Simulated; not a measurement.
Space group P-3m1 (No. 164). a = 3.496 Å, b = 3.496 Å, c = 5.991 Å, α = 90.00°, β = 90.00°, γ = 120.00°
```json
{"atom": "Li", "site": "1b", "symmetry": "-3m.", "x": "0.0000", "y": "0.0000", "z": "0.5000"}
{"atom": "Cr", "site": "1a", "symmetry": "-3m.", "x": "0.0000", "y": "0.0000", "z": "0.0000"}
{"atom": "S", "site": "2d", "symmetry": "3m.", "x": "0.3333", "y": "0.6667", "z": "0.2229"}
```

Equation of state of this LiCrS2 structure (not necessarily the ground state), with shape and atoms relaxed at each volume where symmetry leaves them free. Level of theory: DFT r2SCAN, scalar-relativistic, plane waves, PAW.

Plane waves to 500 eV, a k mesh through Γ of 9×9×6 on the computed 4-atom cell and Gaussian smearing (0.02 eV); collinear spin.

| V (Å³/atom) | E − E(largest V) (meV/atom) | P (GPa) | gap on mesh (eV) |
| --- | --- | --- | --- |
| 14.903 | 2.72 | 4.67 | 1.50 |
| 15.379 | -7.30 | 2.15 | 1.62 |
| 15.855 | -10.43 | 0.02 | 1.68 |
| 16.330 | -7.70 | -1.80 | 1.69 |
| 16.806 | 0.00 | -3.34 | 1.69 |

**Question.** Fit a third-order Birch–Murnaghan equation to E(V).

**Answer.** V0 = 15.86 Å³/atom, B0 = 66 GPa, B0' = 4.4.

The state reached may not be the lowest one. The cell holds one magnetic atom, so it can only be ferromagnetic; an antiferromagnetic order may lie lower.

Cost: 5 runs of about 6.6 core-minutes in all, on Intel Xeon Platinum 8559C (Emerald Rapids) (shared hosts).